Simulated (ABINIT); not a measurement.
AlRh:

```
Rh Al
1.0
     2.97732    0.00000    0.00000
     0.00000    2.97732    0.00000
     0.00000    0.00000    2.97732
Rh Al
1 1
Direct
  0.50000 0.50000 0.50000
  0.00000 0.00000 0.00000
```

The cell comes from a database or a generator and needn't be the stable form of this composition.

Base run:

- Program: ABINIT 10.8.3 (patched build)
- Functional: AM05
- Potentials or basis: JTH PAW PBE v2.0
- Cutoff: 517 eV
- k mesh: 9 × 9 × 9
- Occupations: fermi-dirac, width 0.05 eV
- Spin: no spin polarisation

Its results: band gap on the k mesh none (metal or under the smearing width); pressure -1.6 GPa.

The run is repeated on the same cell with these changes: functional from AM05 to LDA. What comes out?

Band gap on the k mesh none (metal or under the smearing width); pressure -4.9 GPa.

LDA binds more tightly than AM05, so the same cell stands under less pressure.

Caveats: the PAW data sets were made with another functional, which shifts forces and pressure a little.

Wall times with 2 atoms in the input: LDA band structure, 18 s; AM05 band structure, 25 s. They ran on one thread of Arm Neoverse V1. Launch command: `abinit run.abi > log 2>&1`. The times give a sense of scale, and aren't a controlled comparison. The hosts were shared with other jobs.
